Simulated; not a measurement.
ZrO2:

```
Zr O
1.0
     5.26000    0.00000    0.00000
     0.00000    5.06800    0.00000
     0.00000    0.00000    5.07700
Zr O
4 8
Cartesian
  2.7878 3.7148 1.2692
  2.4722 1.3532 3.8077
  0.1578 1.3532 1.2692
  5.1022 3.7148 3.8077
  3.8345 2.3465 2.5385
  1.4255 2.7215 0.0000
  1.2045 2.7215 2.5385
  4.0555 2.3465 0.0000
  4.5289 4.7234 2.0003
  0.7311 0.3446 4.5388
  1.8989 0.3446 2.0003
  3.3611 4.7234 4.5388
```

Measurements of this composition are mostly on another form, of space group No. 14.

Program: an electronic-structure code. Alike in all runs: task single point; potentials or basis built-in PAW; no spin polarisation; cell as given; k mesh 4 × 4 × 4; cutoff (eV) 420; smearing fermi-dirac 0.05 eV.

Question: Order these runs on this cell by their pressure, lowest first.
A. level PBE+U; U Zr d U = 2 eV; hubbard projectors ortho-atomic (the default); double counting fll (the default)
B. level PBE+U; U Zr d U = 4 eV; hubbard projectors ortho-atomic (the default); double counting fll (the default)
C. level PBE

Answer: C (6.2 GPa), A (8.6 GPa), B (11.2 GPa).

Wall-clock times with 12 atoms in the input: PBE single point, 5.5 s; PBE+U single point (2 runs), 7.4 to 9 s each. They ran on 4 threads of Arm Neoverse V1. This isn't a like-for-like benchmark. The hosts were shared, so the times are rough. The program was a development build.
